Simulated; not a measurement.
**Zr under changes of volume**

One of the cells (23.719 Å³/atom); the others are scaled copies at fixed shape and fractional positions:

```
Zr
1.0
    -1.81000    1.81000    1.81000
     1.81000   -1.81000    1.81000
     1.81000    1.81000   -1.81000
Zr
1
Direct
  0.00000 0.00000 0.00000
```

This isn't the form of Zr at room conditions, which is hcp.

| Property | Result |
| --- | --- |
| Program | unnamed code |
| Functional | PBEsol |
| Potentials or basis | built-in PAW |
| Cutoff | 420 eV (not typed: the program's choice for these potentials) |
| k mesh | 10 × 10 × 10 |
| Occupations | fermi-dirac, width 0.05 eV |
| Spin | spin-orbit coupling, no magnetisation |

```tsv
volume (Å³/atom)	energy over the lowest point (meV/atom)	pressure (GPa)
22.296	0.00	-2.4
22.770	10.14	-4.1
23.245	?	?
23.719	44.13	-7.0
24.193	67.01	-8.3
24.668	93.44	-9.5
25.142	123.25	-10.6
```

**Question.** What does the run at 23.245 Å³/atom give?

**Answer.** Energy over the lowest point 25.05 meV/atom; pressure -5.6 GPa.

Worked out: A Birch-Murnaghan fit of order 3 (a polynomial in V^(-2/3)) to the other rows has no minimum within the range. It gives 25.04 meV/atom at 23.245 Å³/atom, against the run's 25.05, and -dE/dV = -5.7 GPa, against -5.6.

Energies are extrapolated to zero smearing.

Caveats: the PAW data sets come from PBE, with cores solved anew for the run's functional, which leaves a small shift of forces and pressure.

Time and hardware: 7 timed runs behind this (PBEsol single point with spin-orbit coupling) needed 1.7 to 3.2 s of wall time each (median 1.9 s), on 2 threads of Arm Neoverse V2. Launch command: `dft run input.yaml --threads 2 --pin off --max-ram 5632MiB --backend cpu --events-out ev --progress --plain --runs-dir out`. The hosts were shared, so the times are rough. The program was a development build.
